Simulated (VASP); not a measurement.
# CoO (Fm-3m) in VASP: further runs, part 2 of 2

VASP 6.6.1.

### Step 6. Equation of state, PBE, collinear spin, ferromagnetic start, 10.07 Å³/atom (volume scaled by 1.04)

INCAR reads:

```
SYSTEM = CoO
  PREC = Accurate
  ENCUT = 520
  EDIFF = 1E-7
  ISMEAR = -1
  SIGMA = 0.05
  LREAL = .FALSE.
  LASPH = .TRUE.
  NELM = 100
  ALGO = Normal
  ISIF = 2
  LWAVE = .FALSE.
  LCHARG = .FALSE.
  ISPIN = 2
  MAGMOM = 2 0
  LORBIT = 11
  LMAXMIX = 4
  GGA = PE
  NBANDS = 18
```

KPOINTS reads:

```
regular mesh
0
G
  11 11 11
  0 0 0
```

POSCAR reads:

```
CoO
1.0
    0.0000000000      2.1595492692      2.1595492692
    2.1595492692      0.0000000000      2.1595492692
    2.1595492692      2.1595492692      0.0000000000
Co O
1 1
Direct
    0.0000000000      0.0000000000      0.0000000000
    0.5000000000      0.5000000000      0.5000000000
```

Potentials or basis: VASP PAW PBE potentials, release 64 (Co, O).

On the command line:

```sh
$ cat potpaw_PBE.64/Co/POTCAR potpaw_PBE.64/O/POTCAR > POTCAR
$ mpirun -np 1 vasp_std > vasp.out
```

It took 59 s on 1 thread of AMD EPYC 7R13 (Zen 3), shared host; peak memory 0.14 GiB.

Results (log left out):

- Free energy: -13.0370 eV
- Pressure: -8.3 GPa
- Band gap on the k mesh: none (metal or under the smearing width)
- Net moment: 2.97 μB per cell
- Site moments: Co +2.60; O +0.31 μB
- Valence electrons inside the program's atomic spheres: Co 7.72; O 4.96

Caveat: a cell with one magnetic atom can't hold antiferromagnetic order, which such compounds often take; semilocal functionals often make such compounds metallic where correlation or magnetic order opens a gap, which also shifts bond lengths.

### Step 7. Equation of state, PBE, collinear spin, ferromagnetic start, 10.27 Å³/atom (volume scaled by 1.06)

INCAR reads:

```
SYSTEM = CoO
PREC = Accurate ; ENCUT = 520
EDIFF = 1E-7 ; ISMEAR = -1
SIGMA = 0.05 ; LREAL = .FALSE.
LASPH = .TRUE. ; NELM = 150
ALGO = Normal ; ISIF = 2
LWAVE = .FALSE. ; LCHARG = .FALSE.
ISPIN = 2 ; MAGMOM = 2 0
LORBIT = 11 ; LMAXMIX = 4
GGA = PE ; NBANDS = 18
```

KPOINTS reads:

```
Automatic mesh
0
G
  11 11 11
  0 0 0
```

POSCAR reads:

```
CoO
1.0
    0.0000000000      2.1733047310      2.1733047310
    2.1733047310      0.0000000000      2.1733047310
    2.1733047310      2.1733047310      0.0000000000
Co O
1 1
Direct
    0.0000000000      0.0000000000      0.0000000000
    0.5000000000      0.5000000000      0.5000000000
```

On the command line:

```sh
$ cat potpaw_PBE.64/Co/POTCAR potpaw_PBE.64/O/POTCAR > POTCAR
$ mpirun -np 1 vasp_std > vasp.out
```

It took 69 s on 1 thread of AMD EPYC 7R13 (Zen 3), shared host; peak memory 0.14 GiB.

The run converged. Its results:

```
Free energy                                           : -13.0140 eV
Pressure                                              : -11.0 GPa
Band gap on the k mesh                                : none (metal or under the smearing width)
Net moment                                            : 2.98 μB per cell
Site moments                                          : Co +2.61; O +0.31 μB
Valence electrons inside the program's atomic spheres : Co 7.70; O 4.95
```

Caveat: a cell with one magnetic atom can't hold antiferromagnetic order, which such compounds often take; semilocal functionals often make such compounds metallic where correlation or magnetic order opens a gap, which also shifts bond lengths.

### Step 8. Equation of state, PBE, collinear spin, ferromagnetic start

Potentials or basis: VASP PAW PBE potentials, release 64 (Co, O).

No new run: the results of the series are fitted here.

Results:

```
Equilibrium volume                      : 9.56 Å³/atom
Bulk modulus                            : 169 GPa
Pressure derivative of the bulk modulus : 3.3
```

Energy against volume, from the lowest point:
```tsv
volume (Å³/atom)	energy (meV/atom)
9.103	11.90
9.297	3.63
9.490	0.00
9.684	0.69
9.878	5.25
10.071	13.39
10.265	24.87
```

### Step 9. Equation of state, PBEsol, collinear spin, ferromagnetic start, 9.10 Å³/atom (volume scaled by 0.94)

INCAR reads:

```
SYSTEM = CoO
PREC = Accurate
ENCUT = 520
EDIFF = 1E-7
ISMEAR = -1
SIGMA = 0.05
LREAL = .False.
LASPH = .True.
NELM = 120
ALGO = Normal
ISIF = 2
LWAVE = .False.
LCHARG = .False.
ISPIN = 2
MAGMOM = 2 0
LORBIT = 11
LMAXMIX = 4
GGA = PS
NBANDS = 18
```

KPOINTS reads:

```
Automatic mesh
0
Gamma
  11 11 11
  0 0 0
```

POSCAR reads:

```
CoO
1.0
    0.0000000000      2.0879877907      2.0879877907
    2.0879877907      0.0000000000      2.0879877907
    2.0879877907      2.0879877907      0.0000000000
Co O
1 1
Direct
    0.0000000000      0.0000000000      0.0000000000
    0.5000000000      0.5000000000      0.5000000000
```

Potentials or basis: VASP PAW PBE potentials, release 64 (Co, O).

On the command line:

```sh
$ cat potpaw_PBE.64/Co/POTCAR potpaw_PBE.64/O/POTCAR > POTCAR
$ mpirun -np 1 vasp_std > vasp.out
```

It took 19 s on 1 thread of Intel Xeon 6975P-C (Granite Rapids), shared host; peak memory 0.16 GiB.

The run converged. Its results:

```
Free energy                                           : -14.0042 eV
Pressure                                              : -1.2 GPa
Band gap on the k mesh                                : none (metal or under the smearing width)
Net moment                                            : 2.78 μB per cell
Site moments                                          : Co +2.45; O +0.28 μB
Valence electrons inside the program's atomic spheres : Co 7.92; O 4.98
```

Caveat: the PAW data sets were made with another functional, which shifts forces and pressure a little; a cell with one magnetic atom can't hold antiferromagnetic order, which such compounds often take; semilocal functionals often make such compounds metallic where correlation or magnetic order opens a gap, which also shifts bond lengths.

### Step 10. Equation of state, PBEsol, collinear spin, ferromagnetic start, 9.30 Å³/atom (volume scaled by 0.96)

INCAR is that of step 9.

KPOINTS is that of step 9.

POSCAR reads:

```
CoO
1.0
    0.0000000000      2.1026924146      2.1026924146
    2.1026924146      0.0000000000      2.1026924146
    2.1026924146      2.1026924146      0.0000000000
Co O
1 1
Direct
    0.0000000000      0.0000000000      0.0000000000
    0.5000000000      0.5000000000      0.5000000000
```

On the command line:

```sh
$ cat potpaw_PBE.64/Co/POTCAR potpaw_PBE.64/O/POTCAR > POTCAR
$ mpirun -np 1 vasp_std > vasp.out
```

Wall time 19 s (1 thread of Intel Xeon 6975P-C (Granite Rapids), shared host); peak memory 0.17 GiB.

Results (log left out):

| Item | Value |
| --- | --- |
| Free energy | -13.9972 eV |
| Pressure | -4.9 GPa |
| Band gap on the k mesh | none (metal or under the smearing width) |
| Net moment | 2.84 μB per cell |
| Site moments | Co +2.49; O +0.29 μB |
| Valence electrons inside the program's atomic spheres | Co 7.87; O 4.97 |

Caveat: the PAW data sets were made with another functional, which shifts forces and pressure a little; a cell with one magnetic atom can't hold antiferromagnetic order, which such compounds often take; semilocal functionals often make such compounds metallic where correlation or magnetic order opens a gap, which also shifts bond lengths.

### Step 11. Equation of state, PBEsol, collinear spin, ferromagnetic start, 9.49 Å³/atom (volume scaled by 0.98)

INCAR is that of step 10.

KPOINTS is that of step 10.

POSCAR reads:

```
CoO
1.0
    0.0000000000      2.1171941998      2.1171941998
    2.1171941998      0.0000000000      2.1171941998
    2.1171941998      2.1171941998      0.0000000000
Co O
1 1
Direct
    0.0000000000      0.0000000000      0.0000000000
    0.5000000000      0.5000000000      0.5000000000
```

On the command line:

```sh
$ cat potpaw_PBE.64/Co/POTCAR potpaw_PBE.64/O/POTCAR > POTCAR
$ mpirun -np 1 vasp_std > vasp.out
```

Run time: 20 s. Hardware: 1 thread of Intel Xeon 6975P-C (Granite Rapids), shared host; peak memory 0.16 GiB.

Results (log left out):

```yaml
Free_energy: -13.9817 eV
Pressure: -8.3 GPa
Band_gap_on_the_k_mesh: none (metal or under the smearing width)
Net_moment: 2.89 μB per cell
Site_moments: Co +2.53; O +0.31 μB
Valence_electrons_inside_the_program's_atomic_spheres: Co 7.83; O 4.96
```

Caveat: the PAW data sets were made with another functional, which shifts forces and pressure a little; a cell with one magnetic atom can't hold antiferromagnetic order, which such compounds often take; semilocal functionals often make such compounds metallic where correlation or magnetic order opens a gap, which also shifts bond lengths.

### Step 12. Equation of state, PBEsol, collinear spin, ferromagnetic start, 9.88 Å³/atom (volume scaled by 1.02)

INCAR is that of step 11.

KPOINTS is that of step 11.

POSCAR reads:

```
CoO
1.0
    0.0000000000      2.1456163054      2.1456163054
    2.1456163054      0.0000000000      2.1456163054
    2.1456163054      2.1456163054      0.0000000000
Co O
1 1
Direct
    0.0000000000      0.0000000000      0.0000000000
    0.5000000000      0.5000000000      0.5000000000
```

Potentials or basis: VASP PAW PBE potentials, release 64 (Co, O).

On the command line:

```sh
$ cat potpaw_PBE.64/Co/POTCAR potpaw_PBE.64/O/POTCAR > POTCAR
$ mpirun -np 1 vasp_std > vasp.out
```

Run time: 19 s. Hardware: 1 thread of Intel Xeon 6975P-C (Granite Rapids), shared host; peak memory 0.16 GiB.

It converged, with:

- Free energy: -13.9281 eV
- Pressure: -14.1 GPa
- Band gap on the k mesh: none (metal or under the smearing width)
- Net moment: 2.97 μB per cell
- Site moments: Co +2.59; O +0.32 μB
- Valence electrons inside the program's atomic spheres: Co 7.76; O 4.94

Caveat: the PAW data sets were made with another functional, which shifts forces and pressure a little; a cell with one magnetic atom can't hold antiferromagnetic order, which such compounds often take; semilocal functionals often make such compounds metallic where correlation or magnetic order opens a gap, which also shifts bond lengths.

### Step 13. Equation of state, PBEsol, collinear spin, ferromagnetic start, 10.07 Å³/atom (volume scaled by 1.04)

INCAR is that of step 12.

KPOINTS is that of step 12.

POSCAR reads:

```
CoO
1.0
    0.0000000000      2.1595492692      2.1595492692
    2.1595492692      0.0000000000      2.1595492692
    2.1595492692      2.1595492692      0.0000000000
Co O
1 1
Direct
    0.0000000000      0.0000000000      0.0000000000
    0.5000000000      0.5000000000      0.5000000000
```

On the command line:

```sh
$ cat potpaw_PBE.64/Co/POTCAR potpaw_PBE.64/O/POTCAR > POTCAR
$ mpirun -np 1 vasp_std > vasp.out
```

It took 19 s on 1 thread of Intel Xeon 6975P-C (Granite Rapids), shared host; peak memory 0.16 GiB.

The run converged. Its results:

| Property | Result |
| --- | --- |
| Free energy | -13.8912 eV |
| Pressure | -16.8 GPa |
| Band gap on the k mesh | none (metal or under the smearing width) |
| Net moment | 2.98 μB per cell |
| Site moments | Co +2.60; O +0.33 μB |
| Valence electrons inside the program's atomic spheres | Co 7.73; O 4.93 |

Caveat: the PAW data sets were made with another functional, which shifts forces and pressure a little; a cell with one magnetic atom can't hold antiferromagnetic order, which such compounds often take; semilocal functionals often make such compounds metallic where correlation or magnetic order opens a gap, which also shifts bond lengths.

### Step 14. Equation of state, PBEsol, collinear spin, ferromagnetic start, 10.27 Å³/atom (volume scaled by 1.06)

INCAR is that of step 13.

KPOINTS is that of step 13.

POSCAR reads:

```
CoO
1.0
    0.0000000000      2.1733047310      2.1733047310
    2.1733047310      0.0000000000      2.1733047310
    2.1733047310      2.1733047310      0.0000000000
Co O
1 1
Direct
    0.0000000000      0.0000000000      0.0000000000
    0.5000000000      0.5000000000      0.5000000000
```

On the command line:

```sh
$ cat potpaw_PBE.64/Co/POTCAR potpaw_PBE.64/O/POTCAR > POTCAR
$ mpirun -np 1 vasp_std > vasp.out
```

Run time: 18 s. Hardware: 1 thread of Intel Xeon 6975P-C (Granite Rapids), shared host; peak memory 0.16 GiB.

Results (log left out):

| Item | Value |
| --- | --- |
| Free energy | -13.8482 eV |
| Pressure | -19.2 GPa |
| Band gap on the k mesh | none (metal or under the smearing width) |
| Net moment | 2.99 μB per cell |
| Site moments | Co +2.61; O +0.33 μB |
| Valence electrons inside the program's atomic spheres | Co 7.71; O 4.92 |

Caveat: the PAW data sets were made with another functional, which shifts forces and pressure a little; a cell with one magnetic atom can't hold antiferromagnetic order, which such compounds often take; semilocal functionals often make such compounds metallic where correlation or magnetic order opens a gap, which also shifts bond lengths.

### Step 15. Equation of state, PBEsol, collinear spin, ferromagnetic start

Potentials or basis: VASP PAW PBE potentials, release 64 (Co, O).

No new run: the results of the series are fitted here.

What came out:

```yaml
Equilibrium_volume: "9.05 Å³/atom (rough: see the caveat)"
Bulk_modulus: 181 GPa (rough)
```

Energy against volume, from the lowest point:
| volume (Å³/atom) | energy (meV/atom) |
| --- | --- |
| 9.103 | 0.00 |
| 9.297 | 3.49 |
| 9.490 | 11.25 |
| 9.684 | 22.89 |
| 9.878 | 38.04 |
| 10.071 | 56.49 |
| 10.265 | 78.00 |

Caveat: the minimum lies near or beyond the end of the volumes run; the PAW data sets were made with another functional, which shifts forces and pressure a little.
